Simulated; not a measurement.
Crystal: CuO.

```xyz
4
Lattice="0.0000 -2.1166 -2.1166 -2.1166 0.0000 -2.1166 2.1166 2.1166 -4.2331" Properties=species:S:1:pos:R:3 pbc="T T T"
Cu    0.0233   -0.0336   -4.1419
Cu    0.0233    2.0829   -6.2584
O    -0.0233    0.0336   -6.4409
O    -0.0233    0.0336   -2.2078
```

The cell comes from a database or a generator and needn't be the stable form of this composition.

* Program: an electronic-structure code
* Task: relaxation of cell and atoms
* Functional: PBE
* Potentials or basis: built-in PAW
* Cutoff: 420 eV (not typed: the program's choice for these potentials)
* k mesh: 10 × 10 × 6
* Occupations: fermi-dirac, width 0.05 eV
* Spin: no spin polarisation
* Hubbard terms: Cu d U = 5.3 eV

At the start: volume 9.48 Å³/atom.

Task: Where does the relaxation end?

Result: It ends after 9 steps and the volume is 9.72 Å³/atom (+2.5 %); space group Fm-3m (No. 225, to 0.05 Å).

The path:
```
step  energy change (eV)  largest force (eV/Å)  volume (Å³)
   1              0.0000                1.3497        37.93
   2             -0.0999                1.0404        38.49
   3             -0.2679                0.0171        38.80
   4             -0.2682                0.0010        38.83
   5             -0.2683                0.0001        38.84
   6             -0.2683                0.0000        38.83
   7             -0.2735                0.0000        38.83
   8             -0.2733                0.0001        38.88
   9             -0.2735                0.0001        38.88
```

Final structure:
```
Cu O
1.0
     0.00055   -2.13625   -2.12887
    -2.13614    0.00061   -2.12893
     2.13682    2.13710   -4.25914
Cu O
2 2
Direct
  0.50000 0.50000 0.50000
  0.00000 0.00000 0.00000
  0.75000 0.75000 0.75000
  0.25000 0.25000 0.25000
```

Caveat: the plane-wave basis is chosen anew once the cell has moved, so the energies of steps on either side of that aren't comparable; the pressure holds a Pulay correction of +0.8 GPa for the finite cutoff; the run has no spin polarisation; U without spin polarisation on a metal has little footing.

Time and hardware: the PBE+U cell relaxation behind this (4 atoms in its input) needed 3.4 min on 2 threads of Arm Neoverse V1, with a peak memory of 0.73 GiB. The command was `dft run input.yaml --threads 2 --pin off --max-ram 5632MiB --backend cpu --events-out ev --progress --plain --runs-dir out`. The host was shared, so the time is rough. The program was a development build.
